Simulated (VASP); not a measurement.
Input of a VASP 6.6.1 run:

Contents of INCAR:

```
PREC = Accurate
ENCUT = 520
EDIFF = 1E-7
ISMEAR = -1
SIGMA = 0.05
LREAL = F
LASPH = T
NELM = 100
ALGO = Normal
ISIF = 2
LWAVE = F
LCHARG = F
MAGMOM = 0 0 0 0 0 0
LORBIT = 11
LSORBIT = T
GGA_COMPAT = F
METAGGA = SCAN
LMIXTAU = T
NBANDS = 30
```

File KPOINTS:

```
regular mesh
0
Gamma
  6 6 6
```

File POSCAR:

```
HgS
1.0
    0.0000000000      2.9258500000      2.9258500000
    2.9258500000      0.0000000000      2.9258500000
    2.9258500000      2.9258500000      0.0000000000
Hg S
1 1
Direct
    0.0000000000      0.0000000000      0.0000000000
    0.7500000000      0.7500000000      0.7500000000
```

File KPOINTS_OPT:

```
path GXWKGLUWLK,UX
20
line-mode
reciprocal
 0.0000000000  0.0000000000  0.0000000000  G
 0.5000000000  0.0000000000  0.5000000000  X

 0.5000000000  0.0000000000  0.5000000000  X
 0.5000000000  0.2500000000  0.7500000000  W

 0.5000000000  0.2500000000  0.7500000000  W
 0.3750000000  0.3750000000  0.7500000000  K

 0.3750000000  0.3750000000  0.7500000000  K
 0.0000000000  0.0000000000  0.0000000000  G

 0.0000000000  0.0000000000  0.0000000000  G
 0.5000000000  0.5000000000  0.5000000000  L

 0.5000000000  0.5000000000  0.5000000000  L
 0.6250000000  0.2500000000  0.6250000000  U

 0.6250000000  0.2500000000  0.6250000000  U
 0.5000000000  0.2500000000  0.7500000000  W

 0.5000000000  0.2500000000  0.7500000000  W
 0.5000000000  0.5000000000  0.5000000000  L

 0.5000000000  0.5000000000  0.5000000000  L
 0.3750000000  0.3750000000  0.7500000000  K

 0.6250000000  0.2500000000  0.6250000000  U
 0.5000000000  0.0000000000  0.5000000000  X
```

Potentials or basis: VASP PAW PBE potentials, release 64 (Hg, S).

Run with:

```console
$ cat potpaw_PBE.64/Hg/POTCAR potpaw_PBE.64/S/POTCAR > POTCAR
$ mpirun -np 1 vasp_ncl > vasp.out
```

Problem. What does it give for the pressure?

Solution. 1.2 GPa.

Caveat: the PAW data sets were made with another functional, which shifts forces and pressure a little.

Timing: the SCAN band structure with spin-orbit coupling behind this (2 atoms in its input) needed 24 min (wall time) on one MPI rank of AMD EPYC 9R45 (Zen 5). The host was shared, so the time is rough.
